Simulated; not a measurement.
# GaAs at several levels of theory

One geometry, relaxed with PBE, and single points on it; plane waves with PAW potentials, scalar-relativistic unless the row names spin-orbit coupling. No spin polarisation. Meshes are on the primitive cell of 4 atoms. Gaps are the least over mesh and band path; pressure is positive in compression. Smearing is Gaussian, 0.02 eV.

```
Ga As
1.0
     4.04920    0.00000    0.00000
    -2.02460    3.50671    0.00000
     0.00000    0.00000    6.67298
Ga As
2 2
Cartesian
  0.0000 2.3378 6.6724
  2.0246 1.1689 3.3359
  0.0000 2.3378 2.4963
  2.0246 1.1689 5.8328
```

```json
{"level": "PBE", "cutoff (eV)": "420", "k mesh": "12×12×6", "gap (eV)": "0.18", "pressure (GPa)": "0.0", "rough cost with bands (core-min)": "2.4"}
{"level": "r2SCAN", "cutoff (eV)": "500", "k mesh": "12×12×6", "gap (eV)": "0.65", "pressure (GPa)": "-2.7", "rough cost with bands (core-min)": "3"}
{"level": "PBE with spin-orbit coupling", "cutoff (eV)": "420", "k mesh": "12×12×6", "gap (eV)": "0.07", "pressure (GPa)": "0.0", "rough cost with bands (core-min)": "3"}
{"level": "PBEsol", "cutoff (eV)": "420", "k mesh": "12×12×6", "gap (eV)": "0.11", "pressure (GPa)": "-2.8", "rough cost with bands (core-min)": "2.2"}
```

This wurtzite form isn't the usual stable structure of the compound.

Hardware for the timed runs behind this: one thread of Intel Xeon Platinum 8259CL (Skylake/Cascade Lake). The hosts were shared, and the program was a development build.
